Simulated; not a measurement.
The system is SiC (Moissanite 3C).

```xyz
2
Lattice="0.0000 2.1790 2.1790 2.1790 0.0000 2.1790 2.1790 2.1790 0.0000" Properties=species:S:1:pos:R:3 pbc="T T T"
Si    0.0000    0.0000    0.0000
C     3.2685    3.2685    3.2685
```

```yaml
Program: an electronic-structure code
Task: relaxation of cell and atoms
Functional: BLYP
Potentials_or_basis: built-in PAW
Cutoff: "420 eV (not typed: the program's choice for these potentials)"
k_mesh: 10 × 10 × 10
Occupations: fermi-dirac, width 0.05 eV
Spin: no spin polarisation
```

At the start: volume 10.35 Å³/atom.

Problem. Where does the relaxation end?

Solution. It ends after 7 steps and the volume is 10.73 Å³/atom (+3.7 %); space group F-43m (No. 216, to 0.05 Å).

The path:
| step | energy change (eV) | largest force (eV/Å) | volume (Å³) |
| --- | --- | --- | --- |
| 1 | 0.0000 | 0.0000 | 20.69 |
| 2 | -0.0130 | 0.0000 | 21.08 |
| 3 | -0.0164 | 0.0000 | 21.43 |
| 4 | -0.0163 | 0.0000 | 21.45 |
| 5 | -0.0183 | 0.0000 | 21.45 |
| 6 | -0.0183 | 0.0000 | 21.47 |
| 7 | -0.0183 | 0.0000 | 21.47 |

Final structure:
```xyz
2
Lattice="0.0000 2.2059 2.2059 2.2059 0.0000 2.2059 2.2059 2.2059 0.0000" Properties=species:S:1:pos:R:3 pbc="T T T"
Si    0.0000    0.0000    0.0000
C     3.3088    3.3088    3.3088
```

Caveat: the plane-wave basis is chosen anew once the cell has moved, so the energies of steps on either side of that aren't comparable; the pressure holds a Pulay correction of +0.4 GPa for the finite cutoff; the PAW data sets come from PBE, with cores solved anew for the run's functional, which leaves a small shift of forces and pressure.

Time and hardware: the BLYP cell relaxation behind this (2 atoms in its input) took 4 s (wall time) on 2 threads of Arm Neoverse V1, with a peak memory of 0.27 GiB. The command was `dft run input.yaml --threads 2 --pin off --max-ram 5120MiB --backend cpu --events-out ev --progress --plain --runs-dir out`. The host was shared with other jobs. The program was a development build.
